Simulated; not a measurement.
**SnIr: stress in a strained cell**

SnIr is deformed so: zz strain of +1 %. What stress and forces result, by LAPW, PAW and all-electron datasets made for the crystal?

Method: DFT PBEsol, scalar-relativistic.

**1. The structure to begin with**

Symmetry: P6_3/mmc, No. 194, hexagonal system. The conventional cell has a = 3.980 Å, b = 3.980 Å, c = 5.630 Å, α = 90.00°, β = 90.00°, γ = 120.00°. Sn (site symmetry -6m2) has 6 Ir at 2.69 Å in its first shell of neighbours. Ir (site symmetry -3m) has 6 Sn at 2.69 Å and 2 Ir at 2.81 Å in its first shell of neighbours.

Coordinates:

```
Sn Ir
1.0
     3.98000    0.00000    0.00000
    -1.99000    3.44678    0.00000
     0.00000    0.00000    5.63000
Sn Ir
2 2
Direct
  0.33333 0.66667 0.25000
  0.66667 0.33333 0.75000
  0.00000 0.00000 0.00000
  0.00000 0.00000 0.50000
```

Atoms are numbered in the order of the input: Sn1, Sn2, Ir3, Ir4.

**2. After the deformation**

Space group P6_3/mmc before, P6_3/mmc after.

**3. All-electron LAPW**

input.yaml

```yaml
crystal:
  lattice:
    - [3.9799995206, 0.0, 0.0]
    - [-1.9899997603, 3.4467806919, 0.0]
    - [0.0, 0.0, 5.6863]
  atoms:
    - { symbol: Sn, position: [0.3333333333, 0.6666666667, 0.25] }
    - { symbol: Sn, position: [0.6666666667, 0.3333333333, 0.75] }
    - { symbol: Ir, position: [0.0, 0.0, 0.0] }
    - { symbol: Ir, position: [0.0, 0.0, 0.5] }
kpoints:
  mp_grid: { grid: [11, 11, 7] }
  band_path:
    path:
      - [0.0, 0.0, 0.0]
      - [0.5, 0.0, 0.0]
      - [0.3333333333, 0.3333333333, 0.0]
      - [0.0, 0.0, 0.0]
      - [0.0, 0.0, 0.5]
      - [0.5, 0.0, 0.5]
      - [0.3333333333, 0.3333333333, 0.5]
      - [0.0, 0.0, 0.5]
      - [0.5, 0.0, 0.5]
    npoints: 5
scf:
  occupations: { method: fermi_dirac, width: 0.05 }
hamiltonian:
  xc: pbesol
  pseudopotentials: { kind: all_electron, lapw: { basis_error: 0.001 } }
output:
  forces: true
  stress: true
  eigenvalues: true
```

Started as:

```
> dft run input.yaml --threads 1 --pin off --max-ram 4096MiB --backend cpu --events-out ev --progress --plain --runs-dir out
```

The program printed:

```text
LAPW: plane waves up to 8.621 Å⁻¹, error target 1.0e-3 eV per atom; small_component_spin mean_spin; Sn in spheres of 1.345 Å, 22 of its electrons in bands, Dirac shells []; Ir in spheres of 1.357 Å, 41 of its electrons in bands, Dirac shells []
Engine: dft
Pseudopotentials: kind: all_electron
Pseudopotential: Sn, LAPW, valence charge 22, Koelling and Harmon's equation, gaussian nucleus
Pseudopotential: Ir, LAPW, valence charge 41, Koelling and Harmon's equation, gaussian nucleus
Functional definition: PBEsol
  exchange = pbesol_x
  correlation = pbesol_c
Crystal: 4 atoms, lattice volume = 78.006 Å³
Basis set: ecut = 283.16236685652683 eV, 891 PW (Γ), exchange–correlation at level 2
Bands: 76, of which v1, the nominal top of the filled ones, is band 63 counted from 1 (62 counted from 0)
Symmetry: 24 space group operations
Space group: P63/mmc (ITA 194), of the structure as read, at distance tolerance 4.3e-5 Å
k-points: 64 of 847
Non-local potential: Sn, projectors of the file, none
Non-local potential: Ir, projectors of the file, none
Initial density: superposition of atomic densities (chi_scale 0.1, normalization cell, long waves kept (reshape's long-wave potential 0.00 eV rms))
Initial wavefunctions: plane waves of lowest kinetic energy (no species holds an atomic orbital)
Functional: x = pbesol(κ = 0.804, μ = 0.12345679012345678), c = pbesol(β = 0.046)
iter 1 solved again at ethr=2.08e-3 eV; its pass at ethr=1.00e-1 eV (dr2=2.62e0 eV) is discarded
SCF iter   1: F=—  HF=-1305811.294408 eV  |F-HF|=—  |Δ(HF+E_count)|=         —  Δρ=3.88e-2  dr2=2.62e0  ethr=2.08e-3  ⟨swp⟩=2.0  Hψ=30850  notcnv=0
preconditioner: auto → LDOS  [metal: Δε(μ)=0.040 eV  Ē_g=18.030 eV  σ=0.050 eV  W_gap=0.19  n_scr=34 (ndim 8)  ℏωp=28.5 eV  f_vac=0.041  D(μ)=1.29/eV (n_scr^D=2)  β→1.0]
SCF iter   2: F=—  HF=-1305810.986481 eV  |F-HF|=—  |Δ(HF+E_count)|=   3.08e-1  Δρ=2.65e-2  dr2=1.15e0  ethr=2.08e-3  ⟨swp⟩=3.0  Hψ=15239  notcnv=0
iter 3 solved again at ethr=2.14e-5 eV; its pass at ethr=9.13e-4 eV (dr2=2.70e-2 eV) is discarded
SCF iter   3: F=—  HF=-1305810.333345 eV  |F-HF|=—  |Δ(HF+E_count)|=   6.53e-1  Δρ=4.06e-3  dr2=2.70e-2  ethr=2.14e-5  ⟨swp⟩=2.0  Hψ=24082  notcnv=0
SCF iter   4: F=—  HF=-1305810.316898 eV  |F-HF|=—  |Δ(HF+E_count)|=         —  Δρ=7.27e-4  dr2=3.14e-4  ethr=2.14e-5  ⟨swp⟩=2.0  Hψ=13909  notcnv=0
the basis was enlarged: its passes take 615.6 KiB over the memory plan, 1 of 1 planned eigensolver slots
SCF iter   5: F=—  HF=-1305810.315077 eV  |F-HF|=—  |Δ(HF+E_count)|=   1.82e-3  Δρ=3.49e-4  dr2=4.41e-5  ethr=2.49e-7  ⟨swp⟩=2.0  Hψ=13909  notcnv=0
SCF iter   6: F=—  HF=-1305810.315101 eV  |F-HF|=—  |Δ(HF+E_count)|=   2.41e-5  Δρ=8.35e-5  dr2=2.73e-6  ethr=3.50e-8  ⟨swp⟩=2.0  Hψ=13909  notcnv=0
SCF iter   7: F=—  HF=-1305810.315100 eV  |F-HF|=—  |Δ(HF+E_count)|=   7.14e-7  Δρ=2.40e-5  dr2=2.13e-7  ethr=2.16e-9  ⟨swp⟩=2.0  Hψ=13912  notcnv=0
SCF iter   8: F=-1305810.315101 eV  HF=-1305810.315101 eV  |F-HF|=2.10e-9  |Δ(HF+E_count)|=   1.80e-7  Δρ=3.79e-6  dr2=5.67e-9  ethr=1.69e-10  ⟨swp⟩=3.0  Hψ=14044  notcnv=0
SCF 1 converged in 8 iterations: F = -1305810.315101 eV  dr2 = 5.67e-9
NSCF: frozen V_eff on 41 k-points
SCF converged after 8 iterations
Free energy (F): -1305810.315101 eV
Harris-Foulkes:  -1305810.315101 eV  (|F-HF|=2.10e-9)
Internal energy: -1305810.301730 eV  (E = F + TS)
E sigma→0 (E₀):  -1305810.308415 eV
Entropy (-TS):   -0.013371 eV (-3.343 meV/atom)
Fermi energy:    20.392057 eV
--- Per-component energies (eV) ---
  E_band       = -7655.522702
  E_kinetic    = 1450617.838883
  E_xc         = -27523.772233
  E_electrostatic = -2728904.368379  (all electrons and nuclei)
  E_smearing   = -0.013371  (= −TS)
  E_closure    = 0.000000  (closes the sum)
  E_atoms      = -1305780.670163  (free atoms, spherical and without spin; not in F)
  Σ components = -1305810.315101   (vs F -1305810.315101, Δ=0.00e0)
  Basis errors (estimates in eV, not in F): energy 3.6e-4 per atom: plane waves 3.1e-4 (1.7e-4 summed), levels above the bands 1.6e-99, relativity 4.7e-8, radial functions 4.7e-5, core shells 4.1e-7; eigenvalues (radial functions only) 1.6e-6; not estimated: angular momenta, meshes, grids; target (lapw.basis_error) 1.0e-3; muffin-tin radii Sn 1.345 Å, Ir 1.357 Å
--- Forces (eV/Å), atoms counted from 1 ---
  atom   1  Sn     0.00000000    -0.00000000     0.00000000
  atom   2  Sn    -0.00000000     0.00000000     0.00000000
  atom   3  Ir     0.00000000    -0.00000000     0.00000000
  atom   4  Ir     0.00000000     0.00000000     0.00000000
  max |Σ_I F_I| component: 1.16e-18 eV/Å
--- Stress (GPa, compression-positive) ---
       -1.970381      -0.000000       0.000000
        0.000000      -1.970381       0.000000
        0.000000       0.000000      -4.969406
  P = ⅓ Tr σ = -2.9701 GPa (-29.701 kbar)
--- Band table (eV; the first three rows and the last of 64) ---
  k-point 0: bands = ["-263.5065", "-263.5065", "-263.5065", "-263.5065", "-263.5018", "-263.5018", "-263.4549", "-263.4549", "-263.4549", "-263.4549", "-108.3838", "-108.3837", "-71.0144", "-71.0027", "-64.2430", "-64.2424", "-64.2138", "-64.2138", "-64.2136", "-64.2136", "-35.4114", "-35.4089", "-35.3803", "-35.3803", "-35.3788", "-35.3788", "-35.3604", "-35.3604", "-35.3493", "-35.3493", "-35.3487", "-35.3487", "-35.3352", "-35.3338", "-28.1257", "-27.8877", "-27.8877", "-27.8617", "-27.8617", "-27.8588", "-0.6609", "-0.6609", "-0.6015", "-0.6015", "-0.5837", "-0.5828", "-0.5746", "-0.5746", "-0.5630", "-0.5630", "9.3870", "13.9720", "14.5262", "16.2523", "16.2523", "16.2746", "17.7194", "17.7194", "18.4996", "18.4996", "19.8597", "19.8597", "22.8759", "23.2599", "23.2599", "25.2762", "25.4006", "27.5196", "27.5196", "27.8942", "27.8942", "28.3699", "30.0702", "30.6382", "30.6382", "31.0416"]
  k-point 1: bands = ["-263.5065", "-263.5065", "-263.5065", "-263.5065", "-263.5018", "-263.5018", "-263.4549", "-263.4549", "-263.4549", "-263.4549", "-108.3838", "-108.3837", "-71.0138", "-71.0032", "-64.2429", "-64.2424", "-64.2138", "-64.2138", "-64.2136", "-64.2136", "-35.4112", "-35.4091", "-35.3802", "-35.3802", "-35.3789", "-35.3789", "-35.3604", "-35.3604", "-35.3493", "-35.3493", "-35.3488", "-35.3488", "-35.3351", "-35.3338", "-28.1127", "-27.8864", "-27.8864", "-27.8722", "-27.8629", "-27.8629", "-0.6564", "-0.6564", "-0.6008", "-0.6008", "-0.5835", "-0.5827", "-0.5756", "-0.5756", "-0.5672", "-0.5672", "9.4989", "13.0440", "15.5034", "16.3396", "16.3396", "16.3967", "17.7864", "17.7864", "18.3619", "18.3619", "19.6359", "19.6359", "22.4825", "23.6028", "23.6028", "24.8074", "25.5391", "27.3852", "27.3852", "28.0122", "28.0122", "28.6575", "30.0293", "30.1477", "30.3963", "30.3963"]
  k-point 2: bands = ["-263.5065", "-263.5065", "-263.5065", "-263.5065", "-263.5018", "-263.5018", "-263.4549", "-263.4549", "-263.4549", "-263.4549", "-108.3838", "-108.3837", "-71.0122", "-71.0049", "-64.2429", "-64.2425", "-64.2137", "-64.2137", "-64.2136", "-64.2136", "-35.4109", "-35.4094", "-35.3800", "-35.3800", "-35.3791", "-35.3791", "-35.3604", "-35.3604", "-35.3492", "-35.3492", "-35.3488", "-35.3488", "-35.3349", "-35.3340", "-28.0761", "-27.9097", "-27.8828", "-27.8828", "-27.8666", "-27.8666", "-0.6439", "-0.6439", "-0.6003", "-0.6003", "-0.5831", "-0.5825", "-0.5784", "-0.5784", "-0.5777", "-0.5777", "9.8304", "12.0020", "16.5946", "16.5946", "16.5968", "16.7293", "17.9827", "17.9827", "17.9875", "17.9875", "19.1726", "19.1726", "21.8112", "23.5937", "24.4041", "24.4041", "26.0820", "26.9656", "26.9656", "28.3302", "28.3302", "28.5486", "29.4986", "29.8600", "29.8600", "29.9401"]
  k-point 63: bands = ["-263.5065", "-263.5065", "-263.5065", "-263.5065", "-263.5018", "-263.5018", "-263.4549", "-263.4549", "-263.4549", "-263.4549", "-108.3837", "-108.3837", "-71.0098", "-71.0071", "-64.2427", "-64.2427", "-64.2138", "-64.2138", "-64.2137", "-64.2137", "-35.4104", "-35.4099", "-35.3797", "-35.3797", "-35.3794", "-35.3794", "-35.3604", "-35.3604", "-35.3491", "-35.3491", "-35.3489", "-35.3489", "-35.3346", "-35.3343", "-28.0221", "-27.9631", "-27.8827", "-27.8815", "-27.8766", "-27.8755", "-0.6342", "-0.6294", "-0.6275", "-0.6057", "-0.5767", "-0.5718", "-0.5656", "-0.5627", "-0.5441", "-0.5437", "12.8072", "12.8259", "15.4709", "15.8553", "16.1485", "16.7037", "17.4197", "17.4282", "18.3642", "18.6008", "18.6710", "18.8726", "20.1638", "20.4698", "20.8606", "21.3274", "26.7323", "26.8069", "28.1312", "28.5765", "28.9954", "29.8337", "31.0124", "31.2721", "32.1642", "32.2708"]
```

Run time: 58 s. Hardware: 1 thread of Intel Xeon 6975P-C (Granite Rapids), shared host; peak memory 0.96 GiB.

Read from it: pressure -2.97 GPa; no gap.

**4. PAW on the default files**

input.yaml

```yaml
crystal:
  lattice:
    - [3.9799995206, 0.0, 0.0]
    - [-1.9899997603, 3.4467806919, 0.0]
    - [0.0, 0.0, 5.6863]
  atoms:
    - { symbol: Sn, position: [0.3333333333, 0.6666666667, 0.25] }
    - { symbol: Sn, position: [0.6666666667, 0.3333333333, 0.75] }
    - { symbol: Ir, position: [0.0, 0.0, 0.0] }
    - { symbol: Ir, position: [0.0, 0.0, 0.5] }
kpoints:
  mp_grid: { grid: [11, 11, 7] }
scf:
  occupations: { method: fermi_dirac, width: 0.05 }
hamiltonian:
  xc: pbesol
  pseudopotentials: { kind: paw }
output:
  forces: true
  stress: true
  eigenvalues: true
  efg: { contact_densities: true }
  write_density: true
  write_potential: true
  elf: true
  volumetric_format: npy
```

Started as:

```
> dft run input.yaml --threads 1 --pin off --max-ram 4096MiB --backend cpu --events-out ev --progress --plain --runs-dir out
```

The program printed:

```text
Sn, Ir: output.efg is read without spin–orbit coupling, which moves field gradients at and beside such atoms by some per cent and up to a factor of two; PAW files take it under magnetization.noncollinear and magnetization.spin_orbit
[... 1 set-up line as earlier in the session ...]
Pseudopotentials: kind: paw
Pseudopotential: Sn, paw, valence charge 14, recommended cutoff 420 eV (normal)
Pseudopotential: Ir, paw, valence charge 17, recommended cutoff 420 eV (normal)
[... 3 set-up lines as earlier in the session ...]
Crystal: 4 atoms, lattice volume = 78.006 Å³
Basis set: ecut = 420 eV, 1543 PW (Γ), exchange–correlation on 54×54×80 points (8 copies of the dense FFT grid, shifted against one another)
Bands: 38, of which v1, the nominal top of the filled ones, is band 31 counted from 1 (30 counted from 0)
[... 2 set-up lines as earlier in the session ...]
k-points: 64 of 847
Non-local potential: Sn, projectors of the file, l = 0: 2, l = 1: 2, l = 2: 2, l = 3: 2
Non-local potential: Ir, projectors of the file, l = 0: 3, l = 1: 2, l = 2: 2, l = 3: 1
PAW form: soft (Blöchl's): semilocal exchange-correlation on the pseudo side does not see the compensation charge
PAW frozen core: Sn, regenerated for the run's functional, and the local potential with it (the file was generated under x = pbe(κ = 0.804, μ = 0.2195149727645171), c = pbe(β = 0.06672455060314922))
PAW frozen core: Ir, regenerated for the run's functional, and the local potential with it (the file was generated under x = pbe(κ = 0.804, μ = 0.2195149727645171), c = pbe(β = 0.06672455060314922))
PAW one-centre angular grid: Sn, 590 points (default); XC on 64 Gauss nodes
PAW one-centre angular grid: Ir, 590 points (default); XC on 64 Gauss nodes
Initial density: superposition of atomic densities (neutral atoms: chi_scale 0, normalization atom), corrected by the library's trained network
Initial wavefunctions: pseudopotential atomic-orbital guess
[... 1 set-up line as earlier in the session ...]
SCF iter   1: F=—  HF=-35498.439117 eV  |F-HF|=—  |Δ(HF+E_count)|=         —  Δρ=4.65e-3  dr2=1.07e-2  ethr=1.77e-3  ⟨swp⟩=6.5  Hψ=9750  notcnv=0  defer=3
preconditioner: auto → Kerker (q_TF=auto, 2.626 Å⁻¹)  [metal: Δε(μ)=0.005 eV  Ē_g=15.295 eV  σ=0.050 eV  W_gap=0.02  n_scr=22 (ndim 8)  ℏωp=28.5 eV  f_vac=0.004  D(μ)=1.63/eV (n_scr^D=8)]
SCF iter   2: F=—  HF=-35498.435855 eV  |F-HF|=—  |Δ(HF+E_count)|=   3.26e-3  Δρ=2.40e-3  dr2=3.17e-3  ethr=1.73e-5  ⟨swp⟩=2.0  Hψ=4207  notcnv=0  defer=47
SCF iter   3: F=—  HF=-35498.435082 eV  |F-HF|=—  |Δ(HF+E_count)|=   7.73e-4  Δρ=4.28e-4  dr2=1.42e-4  ethr=5.12e-6  ⟨swp⟩=2.0  Hψ=3671  notcnv=0  defer=47
SCF iter   4: F=—  HF=-35498.435066 eV  |F-HF|=—  |Δ(HF+E_count)|=   1.59e-5  Δρ=1.26e-4  dr2=1.91e-5  ethr=2.29e-7  ⟨swp⟩=2.2  Hψ=3156  notcnv=0  defer=47
SCF iter   5: F=—  HF=-35498.435058 eV  |F-HF|=—  |Δ(HF+E_count)|=   8.89e-6  Δρ=4.08e-5  dr2=1.70e-6  ethr=3.08e-8  ⟨swp⟩=2.1  Hψ=3086  notcnv=0  defer=47
SCF iter   6: F=-35498.435058 eV  HF=-35498.435058 eV  |F-HF|=6.34e-9  |Δ(HF+E_count)|=   2.71e-7  Δρ=9.59e-6  dr2=7.54e-8  ethr=1.61e-10  ⟨swp⟩=11.7  Hψ=17051  notcnv=0
SCF 1 converged in 6 iterations: F = -35498.435058 eV  dr2 = 7.54e-8
SCF converged after 6 iterations
Free energy (F): -35498.435058 eV
Harris-Foulkes:  -35498.435058 eV  (|F-HF|=6.34e-9)
Internal energy: -35498.421684 eV  (E = F + TS)
E sigma→0 (E₀):  -35498.428371 eV
Entropy (-TS):   -0.013374 eV (-3.344 meV/atom)
Fermi energy:    16.093725 eV
--- Per-component energies (eV) ---
  E_band       = -457.730948
  E_kinetic    = 1628.140405
  E_local      = -4533.604035  (includes V_loc(G=0)·N_el)
  E_nonlocal   = 95.657061
  E_hartree    = 2168.665565
  E_xc         = -1290.506962
  E_vxc        = -792.668629  (∫ρ·V_xc dr)
  E_paw        = -26316.752305  (= ΣΔE_a)
  E_vpaw       = -1192.591542  (= ΣTr[D̂ρ^β])
  E_aug_tail   = 0.000110  (compensation charges beyond the density's cutoff)
  E_ewald      = -7251.121771
  E_core_change = 1.100249  (= ΣΔE_core)
  E_smearing   = -0.013374  (= −TS)
  E_closure    = -0.000000  (closes the sum)
  Σ components = -35498.435058   (vs F -35498.435058, Δ=0.00e0)
--- Forces (eV/Å), atoms counted from 1 ---
  atom   1  Sn    -0.00000000    -0.00000000     0.00000000
  atom   2  Sn     0.00000000     0.00000000     0.00000000
  atom   3  Ir    -0.00000000    -0.00000000    -0.00000000
  atom   4  Ir    -0.00000000    -0.00000000    -0.00000000
  max |Σ_I F_I| component: 4.63e-18 eV/Å
--- Stress (GPa, compression-positive) ---
       -1.927914       0.000000       0.000000
        0.000000      -1.927914       0.000000
        0.000000       0.000000      -4.939053
  P = ⅓ Tr σ = -2.9316 GPa (-29.316 kbar)
--- PAW observables at the nuclei: V_zz in 10²¹ V/m², potentials from the cell's mean, atoms counted from 1 ---
  atom   1  Sn V_zz =    +5.809677   η = 0.0000   by run symmetry: allowed
            electrostatic potential = -8181.632236 V   contact ρ = 1234553.319303 e/Å³
  atom   2  Sn V_zz =    +5.809677   η = 0.0000   by run symmetry: allowed
            electrostatic potential = -8181.632236 V   contact ρ = 1234553.319303 e/Å³
  atom   3  Ir V_zz =   -27.069325   η = 0.0000   by run symmetry: allowed
            electrostatic potential = -15788.173306 V   contact ρ = 11152059.793654 e/Å³
  atom   4  Ir V_zz =   -27.069325   η = 0.0000   by run symmetry: allowed
            electrostatic potential = -15788.173306 V   contact ρ = 11152059.793654 e/Å³
--- Band table (eV; the first three rows and the last of 64) ---
  k-point 0: bands = ["-75.3012", "-75.2894", "-32.4225", "-32.1796", "-32.1796", "-32.1551", "-32.1535", "-32.1535", "-4.9580", "-4.9580", "-4.8952", "-4.8952", "-4.8819", "-4.8810", "-4.8683", "-4.8683", "-4.8603", "-4.8603", "5.0853", "9.6719", "10.2255", "11.9527", "11.9527", "11.9737", "13.4210", "13.4210", "14.2016", "14.2016", "15.5614", "15.5614", "18.5775", "18.9611", "18.9611", "20.9770", "21.1005", "23.2233", "23.2233", "23.5961"]
  k-point 1: bands = ["-75.3006", "-75.2900", "-32.4095", "-32.1783", "-32.1783", "-32.1685", "-32.1548", "-32.1548", "-4.9536", "-4.9536", "-4.8946", "-4.8946", "-4.8818", "-4.8809", "-4.8693", "-4.8693", "-4.8644", "-4.8644", "5.1973", "8.7435", "11.2031", "12.0400", "12.0400", "12.0959", "13.4880", "13.4880", "14.0636", "14.0636", "15.3376", "15.3376", "18.1836", "19.3042", "19.3042", "20.5070", "21.2402", "23.0889", "23.0889", "23.7142"]
  k-point 2: bands = ["-75.2990", "-75.2916", "-32.3729", "-32.2061", "-32.1747", "-32.1747", "-32.1584", "-32.1584", "-4.9410", "-4.9410", "-4.8948", "-4.8948", "-4.8813", "-4.8808", "-4.8743", "-4.8743", "-4.8722", "-4.8722", "5.5289", "7.7013", "12.2951", "12.2951", "12.2966", "12.4286", "13.6843", "13.6843", "13.6889", "13.6889", "14.8743", "14.8743", "17.5115", "19.2931", "20.1060", "20.1060", "21.7834", "22.6690", "22.6690", "24.0325"]
  k-point 63: bands = ["-75.2965", "-75.2939", "-32.3187", "-32.2596", "-32.1746", "-32.1734", "-32.1685", "-32.1674", "-4.9316", "-4.9268", "-4.9249", "-4.9029", "-4.8708", "-4.8655", "-4.8593", "-4.8568", "-4.8418", "-4.8414", "8.5071", "8.5258", "11.1705", "11.5559", "11.8488", "12.4035", "13.1202", "13.1286", "14.0646", "14.3029", "14.3731", "14.5732", "15.8659", "16.1718", "16.5630", "17.0297", "22.4343", "22.5085", "23.8326", "24.2776"]
```

It took 6.9 s on 1 thread of Intel Xeon 6975P-C (Granite Rapids), shared host; peak memory 0.57 GiB.

In short: pressure -2.93 GPa; no gap; Vzz Sn1 5.81 (η = 0.00), Ir3 -27.07 (η = 0.00) (10²¹ V/m²).

Density in a lattice plane of the grid's cell (edges 3.98 and 5.69 Å, at 0.000 of the third edge), which holds Ir.

Ten even steps from ' ' (0.14 e/Å³) to '@' (9.01 e/Å³):
```
@@%%++::                  ::++%%
++==::..                  ..::==
....                          ..
                                
                                
                                
....                          ..
++==::..                  ..::==
@@%%++::                  ::++%%
@@@@**::                  ::**@@
@@%%++::                  ::++%%
++==::..                  ..::==
....                          ..
                                
                                
                                
....                          ..
++==::..                  ..::==
@@%%++::                  ::++%%
@@@@##--                  --##@@
```
Columns run along the first of these edges and rows up along the second, over one cell in 16 and 20 even steps from the bottom left corner. Atoms in the plane (fractional): Ir at (0.00, 0.00), Ir at (0.00, 0.50).

ELF in the same plane.

Ten even steps from ' ' (0.22) to '@' (0.66):
```
##@@@@**::::..      ..::::**@@@@
@@@@##--::::::......::::::--##@@
----::..::::::..  ..::--::..::--
......::----..      ..----::....
----------::..      ..::--------
......::----..      ..----::....
----::..::--::..  ..::--::..::--
@@@@##--::::::..  ..::::::--##@@
##@@@@**::::..      ..::::**@@@@
::**@@##::....      ....::##@@**
##@@@@**::::..      ..::::**@@@@
@@@@##--::::::..  ..::::::--##@@
----::..::--::..  ..::--::..::--
......::----..      ..----::....
----------::..      ..::--------
......::----..      ..----::....
----::..::--::..  ..::::::..::--
@@@@##--::::::......::::::--##@@
##@@@@**::::..      ..::::**@@@@
..**@@##::....      ....::##@@**
```
Columns run along the first of these edges and rows up along the second, over one cell in 16 and 20 even steps from the bottom left corner. Atoms in the plane (fractional): Ir at (0.00, 0.00), Ir at (0.00, 0.50).

Both are smooth fields of the valence electrons: close to the nuclei they are not physical.

[end of part 1 of 2]
